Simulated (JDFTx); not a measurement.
RbH under changes of volume

One of the cells (27.503 Å³/atom); the others are scaled copies at fixed shape and fractional positions:

```xyz
2
Lattice="0.0000 3.0185 3.0185 3.0185 0.0000 3.0185 3.0185 3.0185 0.0000" Properties=species:S:1:pos:R:3 pbc="T T T"
Rb    0.0000    0.0000    0.0000
H     3.0185    3.0185    3.0185
```

- Program: JDFTx 1.7.0 (patched build)
- Functional: PBEsol
- Potentials or basis: PseudoDojo-SR-PBEsol-0.4.1-standard with smoothed tails
- Cutoff: 980 eV
- Density cutoff: 7837 eV
- k mesh: 8 × 8 × 8
- Occupations: fermi-dirac, width 0.05 eV
- Spin: no spin polarisation

```csv
volume (Å³/atom),energy over the lowest point (meV/atom),pressure (GPa),gap on the mesh (eV)
25.852,0.00,0.1,2.69
26.402,0.17,-0.2,2.71
26.953,1.18,-0.4,2.72
27.503,2.94,-0.6,2.73
28.053,5.40,-0.8,2.74
28.603,8.47,-1.0,2.75
29.153,?,?,?
```

Q: What does the run at 29.153 Å³/atom give?

A: Energy over the lowest point 12.10 meV/atom; pressure -1.1 GPa; gap on the mesh 2.76 eV.

Worked out: A Birch-Murnaghan fit of order 3 (a polynomial in V^(-2/3)) to the other rows has its minimum at 26.02 Å³/atom with B0 = V·E''(V) = 12.3 GPa and B' = 3.7. It gives 12.11 meV/atom at 29.153 Å³/atom, against the run's 12.10, and -dE/dV = -1.1 GPa, against -1.1. A straight line through the other rows of the gap, of slope 0.566 eV per unit of ln V (its deformation potential), extrapolates to 2.76 eV, against the run's 2.76.

Energies are extrapolated to zero smearing.

A mesh can miss the band edges. Spin-orbit coupling on Rb is left out.

Cost: 7 timed runs behind this (PBEsol equation of state; inputs of 2 atoms) needed 67 to 72 s of wall time each (median 67 s), on one thread of Arm Neoverse V1. Launch command: `jdftx -c 1 -i RbH.in -o RbH.out`. The hosts were shared, so the times are rough.
